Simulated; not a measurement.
# What moves the field gradients of BaH2 with Mn replacing Ba: positions, functional or spin?

Cell of run 1: a supercell of BaH2 (space group Pnma) built from an entry of the Crystallography Open Database (COD), with all atoms left at the host's positions.

Space group Cm (No. 8); a = 13.5840, b = 8.3360, c = 10.3865 Å, β = 130.84°.

```csv
site,Wyckoff,site symmetry,x,y,z
Mn,2a,m,0.0505,0.5000,0.1114
Ba2,2a,m,0.5505,0.5000,0.1114
Ba3,4b,1,0.8108,0.2500,0.6114
Ba5,2a,m,0.4392,0.0000,0.3886
Ba6,2a,m,0.4392,0.5000,0.3886
Ba7,4b,1,0.6995,0.2500,0.8886
H9,2a,m,0.0165,0.0000,0.8260
H10,2a,m,0.0165,0.5000,0.8260
H11,4b,1,0.5595,0.2500,0.3260
H13,2a,m,0.6905,0.0000,0.6740
H14,2a,m,0.6905,0.5000,0.6740
H15,4b,1,0.2335,0.2500,0.1740
H17,2a,m,0.8453,0.5000,0.0865
H18,2a,m,0.3453,0.5000,0.0865
H19,4b,1,0.4913,0.2500,0.5865
H21,2a,m,0.2588,0.5000,0.4135
H22,2a,m,0.7588,0.5000,0.4135
H23,4b,1,0.9048,0.2500,0.9135
```

One atom of each set is listed; the run and its k-mesh use a cell of 24 atoms with edges of 8.89, 10.39, 7.97 Å.

Relaxed positions (PBE, cell held):

Mn (0.9757, 0.5000, 0.0102)
Ba2 (0.5692, 0.5000, 0.1428)
Ba3 (0.8065, 0.2580, 0.6141)
Ba5 (0.4583, 0.0000, 0.3830)
Ba6 (0.3922, 0.5000, 0.3490)
Ba7 (0.7004, 0.2600, 0.8902)
H9 (0.0082, 0.0000, 0.8124)
H10 (0.0124, 0.5000, 0.8808)
H11 (0.5553, 0.3052, 0.3596)
H13 (0.7146, 0.0000, 0.6934)
H14 (0.7662, 0.5000, 0.7592)
H15 (0.2545, 0.1960, 0.1779)
H17 (0.8813, 0.5000, 0.0635)
H18 (0.3278, 0.5000, 0.0509)
H19 (0.4786, 0.2524, 0.5773)
H21 (0.1273, 0.5000, 0.2364)
H22 (0.7911, 0.5000, 0.4494)
H23 (0.9425, 0.3006, 0.9654)

All runs are DFT with the program (plane waves and PAW, scalar-relativistic unless spin–orbit coupling is named, Γ-centred meshes, Fermi–Dirac smearing where given) in this cell, at cell charge +1. Start moments of run 1 as typed (μB): 4 on each Mn, none on the rest.

Run 1: PBE, with a start moment, atoms at the host's positions; 420 eV, 3×3×3 k-points, smearing 0.01 eV.
Run 2: PBE, with a start moment, atoms relaxed; 420 eV, 3×3×3 k-points, smearing 0.01 eV.
Run 3: PBE+U, with a start moment, at the relaxed atoms; 420 eV, 3×3×3 k-points, smearing 0.01 eV (U = 3.9 eV on Mn d).

| run | Mn V_zz (η) | Ba2 V_zz (η) | Ba3 V_zz (η) | Ba6 V_zz (η) | absolute moment (μB) |
| --- | --- | --- | --- | --- | --- |
| 1 | -1.15 (0.22) | -5.96 (0.48) | -6.15 (0.24) | -6.68 (0.56) | 5.5 |
| 2 | ? | ? | ? | ? | ? |
| 3 | 1.28 (0.84) | 6.19 (0.76) | 11.01 (0.34) | -4.48 (0.27) | 4.8 |

V_zz in 10²¹ V/m²; 4 of the 18 sets of like atoms are followed.

**Question.** Estimate the row of run 2.

**Answer.** Mn: -2.29 (0.27); Ba2: 6.13 (0.76); Ba3: 10.83 (0.33); Ba6: -4.60 (0.11); absolute moment (μB): 4.4. It lies nearest to run 3, from whose tensors on these sites it differs by 1.89 at most (largest principal value of the difference, on Mn). Taken one at a time, the positions of the atoms (as given or relaxed) move the tensors on these sites by up to 11.96 (largest principal value of the change, on Ba3), the Hubbard term by 1.89 (Mn). On some sites the largest principal value moves to another axis from run to run, and the sign of V_zz can flip with it. On Mn V_xx and V_yy change places between runs (or their axes turn by over 50°), so η hides a larger change. The absolute moment differs between the runs, so they don't all stand in one spin state.

The defect repeats with the cell of 24 atoms, so it feels its images: sites between two images don't show the values beside a lone defect, and zeros or small values of η there can come from the images' arrangement. Ba carries a gradient in the pure host already, so the values there aren't the defect's effect alone. A uniform background compensates the cell's charge. Without spin–orbit coupling (the program notes it for Ba) the gradients can shift by some per cent, and by up to a factor of two, as the program warns. The relaxation keeps the site symmetry m of the start, so the impurity can move only within its mirror plane; a start off the site could end lower. In run 1 the atoms aren't at the calculated equilibrium (largest force 0.88 eV/Å). In run 1 the defect cell has no gap above 0.1 eV, so the values hang on the smearing and the k-mesh.

Cost: 3 timed runs behind this (inputs of 24 atoms) took 3.6 to 27 min of wall time each, on one thread of Arm Neoverse V2. Launch command: `dft run input.yaml --threads 1 --pin off --max-ram 3072MiB --backend cpu --events-out ev --progress --plain --runs-dir out`. The machines were shared with other jobs. The program was a development build.
